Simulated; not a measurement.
# MoPt under changes of volume

One of the cells (15.605 Å³/atom); the others are scaled copies at fixed shape and fractional positions:

```xyz
2
Lattice="2.8215 0.0000 0.0000 -1.4107 2.4435 0.0000 0.0000 0.0000 4.5271" Properties=species:S:1:pos:R:3 pbc="T T T"
Pt    0.0000    1.6290    2.2635
Mo    1.4107    0.8145    0.0000
```

The cell comes from a database or a generator and needn't be the stable form of this composition.

- Program: an electronic-structure code
- Functional: PBEsol
- Potentials or basis: built-in PAW earlier set
- Cutoff: 570 eV (not typed: the program's choice for these potentials)
- k mesh: 11 × 11 × 6
- Occupations: fermi-dirac, width 0.05 eV
- Spin: no spin polarisation

| volume (Å³/atom) | energy over the lowest point (meV/atom) | pressure (GPa) |
| --- | --- | --- |
| 14.669 | 6.39 | 6.7 |
| 14.981 | 0.00 | 0.1 |
| 15.293 | 5.63 | -5.7 |
| 15.605 | 21.90 | -10.8 |
| 15.917 | 47.62 | -15.4 |
| 16.230 | 81.68 | -19.4 |
| 16.542 | ? | ? |

Question: What does the run at 16.542 Å³/atom give?

Answer: Energy over the lowest point 123.12 meV/atom; pressure -23.0 GPa.

Worked out: A Birch-Murnaghan fit of order 3 (a polynomial in V^(-2/3)) to the other rows has its minimum at 14.98 Å³/atom with B0 = V·E''(V) = 296 GPa and B' = 5.0 at fixed shape and positions, which overstates the stiffness. It gives 122.99 meV/atom at 16.542 Å³/atom, against the run's 123.12, and -dE/dV = -22.9 GPa, against -23.0.

Energies are extrapolated to zero smearing.

Caveats: the PAW data sets come from PBE, with cores solved anew for the run's functional, which leaves a small shift of forces and pressure.

Run times: 7 timed runs behind this (PBEsol single point; inputs of 2 atoms) needed 3 to 4.3 s of wall time each (median 3.1 s), on 2 threads of Arm Neoverse V2. Launch command: `dft run input.yaml --threads 2 --pin off --max-ram 5632MiB --backend cpu --events-out ev --progress --plain --runs-dir out`. The hosts were shared with other jobs. The program was a development build.
